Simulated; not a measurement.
Calculated quadrupolar parameters for FeBiO₃ at a changed volume

The cell is an entry of the Crystallography Open Database (COD), relaxed with PBE at fixed cell and then changed (volume scaled by 1.04, ions relaxed).

```cif
data_FeBiO3
_symmetry_space_group_name_H-M 'R3c:H'
_symmetry_Int_Tables_number 161
_cell_length_a 5.6532
_cell_length_b 5.6532
_cell_length_c 14.0546
_cell_angle_alpha 90.000
_cell_angle_beta 90.000
_cell_angle_gamma 120.000
loop_
_atom_site_label
_atom_site_type_symbol
_atom_site_symmetry_multiplicity
_atom_site_Wyckoff_symbol
_atom_site_fract_x
_atom_site_fract_y
_atom_site_fract_z
Fe Fe 6 a 0.0000 0.0000 0.2183
Bi Bi 6 a 0.0000 0.0000 0.0001
O O 18 b 0.7711 0.6810 0.6192
```

One atom of each set is listed; the run and its k-mesh use a cell of 10 atoms with edges of 5.71, 5.71, 5.71 Å.

Method: Kohn–Sham DFT, PBE, plane waves and PAW, scalar-relativistic, collinear spin, 420 eV cutoff, Γ-centred 8×8×8 k-points, Fermi–Dirac smearing 0.05 eV. Start moments as typed (μB): 5 on each Fe, none on the rest. The program fits them to the shells of the files, so those used differ somewhat.

C_Q = eQV_zz/h, which is 24.18 MHz for Q = 1 b and V_zz = 10²¹ V/m²; η = (V_xx − V_yy)/V_zz.

²⁰⁹Bi: I = 9/2, Q = -516.0 mb; ¹⁷O: I = 5/2, Q = -25.58 mb. Q values from Pyykkö, Mol. Phys. 116, 1328 (2018).

```json
{"site": "Fe", "atoms": "2", "first shell": "6 O at 1.99–2.13 Å", "V_zz (10²¹ V/m²)": "1.17", "η": "0.00", "C_Q (MHz)": "–"}
{"site": "Bi", "atoms": "2", "first shell": "6 O at 2.32–2.53 Å", "V_zz (10²¹ V/m²)": "-20.8", "η": "0.00", "C_Q (MHz)": "259"}
{"site": "O", "atoms": "6", "first shell": "2 Fe at 1.99–2.13 Å, 2 Bi at 2.32–2.53 Å; also 1 Bi at 3.29 Å", "V_zz (10²¹ V/m²)": "-3.78", "η": "0.56", "C_Q (MHz)": "2.34"}
```

An axis of threefold or higher order runs through Fe and Bi, so V_zz lies along it and η is zero.

Fe has no stable isotope with a ground-state quadrupole moment in the table, so no C_Q is given.

Runs of this kind can end above the lowest electronic state. The run finds no gap above 0.1 eV (a metal, or nearly one), so the gradients can move by 10 % or more with the k-mesh. Spin–orbit coupling is left out, which by the program's warning shifts gradients at and beside heavy atoms such as Bi by some per cent, and by up to a factor of two. Semilocal functionals can leave a metal where correlation in the d or f shell opens a gap in the real compound, and that would change the values at and beside Fe. With these PAW files V_zz is typically within 2 to 3 % of all-electron values, but misses above 10 % occur on Fe. Measured BiFeO3 orders antiferromagnetically, but in this run all moments are parallel, as the start or the cell imposes: fields and spin densities carried over to other atoms belong to this order alone, and gaps, moments and gradients can differ too.

Time and hardware: the run behind this (10 atoms in its input) took 2.6 min on 4 threads of Intel Xeon Platinum 8488C (Sapphire Rapids), with a peak memory of 1.3 GiB. Command: `dft run input.yaml --threads 4 --pin off --max-ram 8192MiB --backend cpu --events-out ev --progress --plain --runs-dir out`. The host was shared, and the program was a development build.
